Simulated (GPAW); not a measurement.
I:

```
I
1.0
     3.63503   -2.39502    0.00000
     3.63503    2.39502    0.00000
     0.00000    0.00000    9.79344
I
4
Direct
  0.64930 0.35070 0.38440
  0.14930 0.85070 0.11560
  0.35070 0.64930 0.61560
  0.85070 0.14930 0.88440
```

| Quantity | Value |
| --- | --- |
| Program | GPAW 26.7.0 |
| Task | relaxation of cell and atoms |
| Functional | PBEsol |
| Dispersion | D3(BJ) |
| Potentials or basis | PAW data sets generated in the run's folder for this functional |
| Cutoff | 600 eV |
| Basis | pw |
| k mesh | 5 × 5 × 2 |
| Occupations | fermi-dirac, width 0.05 eV |
| Spin | no spin polarisation |

At the start: pressure -0.7 GPa; volume 42.63 Å³/atom.

Q: Where does the relaxation end?

A: Over 23 steps the energy falls by 89.9 meV/atom and the volume is 35.95 Å³/atom (-15.7 %); space group Cmce (No. 64, to 0.05 Å).

The path:
```
step  energy change (eV)  largest force (eV/Å)  pressure (GPa)  volume (Å³)
   1              0.0000                0.9025           -0.72       170.52
   2             -0.0435                0.6807           -1.11       170.18
   3             -0.1423                0.0955           -2.07       167.65
   4             -0.1789                0.1275           -2.25       165.02
   5             -0.2164                0.3486           -2.01       160.40
   6             -0.2433                0.4149           -1.52       156.92
   7             -0.2848                0.3395           -0.43       151.93
   8             -0.2989                0.2235            0.10       150.53
   9             -0.3032                0.2118            0.09       150.46
  10             -0.3308                0.2071            0.01       148.52
  11             -0.3444                0.1714           -0.03       146.12
  12             -0.3508                0.0767           -0.02       144.35
  13             -0.3520                0.0215            0.01       143.77
  14             -0.3522                0.0206            0.02       143.73
  15             -0.3529                0.0376            0.05       143.58
  16             -0.3541                0.0654            0.07       143.43
  17             -0.3564                0.0912            0.09       143.27
  18             -0.3585                0.0729            0.07       143.29
  19             -0.3594                0.0244            0.05       143.51
  20             -0.3595                0.0093            0.03       143.65
  21             -0.3595                0.0080            0.03       143.67
  22             -0.3596                0.0062            0.01       143.72
  23             -0.3597                0.0075           -0.01       143.82
```

Final structure:
```
CELL_PARAMETERS angstrom
3.50141 -2.13345 -0.00001
3.50141 2.13345 0.00001
0.00000 0.00003 9.62634
ATOMIC_POSITIONS crystal
I 0.67744 0.32256 0.37656
I 0.17744 0.82256 0.12344
I 0.32256 0.67744 0.62344
I 0.82256 0.17744 0.87656
```

Caveat: the real-space grid changes only in steps as the cell moves; the volume moved by over 15 % at a fixed basis, so the end points are rough.

Time and hardware: a run of the PBEsol+D3(BJ) cell relaxation behind this (4 atoms in its input) needed 6.9 min (wall time) on one thread of Intel Xeon 6975P-C (Granite Rapids). The host was shared, so the time is rough.
